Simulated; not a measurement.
Runs of the program on SiC (Moissanite 3C). The structure is cubic, space group F-43m (No. 216). Conventional cell: a = 4.358 Å, b = 4.358 Å, c = 4.358 Å, α = 90.00°, β = 90.00°, γ = 90.00°. Si (site symmetry -43m) has 4 C at 1.89 Å as nearest neighbours. C (site symmetry -43m) has 4 Si at 1.89 Å as nearest neighbours.

| task | level | potentials or basis | k mesh | cutoff (eV) | smearing | basis error allowed | gap on the mesh (eV) | pressure (GPa) |
| --- | --- | --- | --- | --- | --- | --- | --- | --- |
| single point | PBEsol | all-electron LAPW, scalar-relativistic | 10 × 10 × 10 | 349 | gaussian 0.1 eV | 0.001 eV/atom | (a) | -0.2 |
| single point | PBE | all-electron LAPW, scalar-relativistic | 10 × 10 × 10 | 349 | gaussian 0.028 eV | 0.001 eV/atom | 1.36 | 3.3 |
| elastic constants | PBEsol | all-electron LAPW, scalar-relativistic | 7 × 7 × 7 | 373 | fermi-dirac 0.05 eV | 0.001 eV/atom | 1.48 | -0.2 |
| single point | PBE | all-electron LAPW, scalar-relativistic | 10 × 10 × 10 | 349 | gaussian 0.027 eV | 0.001 eV/atom | 1.36 | 3.3 |
| Born charges and dielectric tensor | PBE | all-electron PAW datasets made for the crystal | 10 × 10 × 10 | 380 | fixed | - | 1.36 | - |
| single point | PBE | all-electron LAPW, scalar-relativistic | 7 × 7 × 7 | 301 | fermi-dirac 0.04 eV | 0.003 eV/atom | 1.60 | 3.3 |
| single point | PBE | all-electron LAPW, scalar-relativistic | 10 × 10 × 10 | 349 | gaussian 0.024 eV | 0.001 eV/atom | 1.36 | 3.3 |
| single point | PBE | all-electron LAPW, scalar-relativistic | 10 × 10 × 10 | 349 | gaussian 0.012 eV | 0.001 eV/atom | 1.36 | 3.3 |

Alike in all rows: no spin polarisation; cell as given.

Problem. Fill in the values left out.

Solution. (a) 1.24.

Caveats: an odd mesh through Γ misses points on the zone boundary, where band edges often lie (some runs); the program warned that the printed levels may be off, so bands, gaps and densities of states are rough (some runs).

The runs don't all hold the same shells in valence.

Cost: 8 timed runs behind this (inputs of 2 atoms) needed 5.4 to 70 s of wall time each (median 13 s), on one thread of Intel Xeon at 2.5 GHz (Skylake/Cascade Lake). For example: PBE single point (5 runs), 5.4 to 15 s each; PBEsol single point, 13 s; PBEsol elastic-constant run, 58 s. Launch command: `dft run input.yaml --threads 1 --pin off --max-ram 3072MiB --backend cpu --events-out ev --progress --plain --runs-dir out`. The times give a sense of scale, and aren't a controlled comparison. The hosts were shared, and the program was a development build.
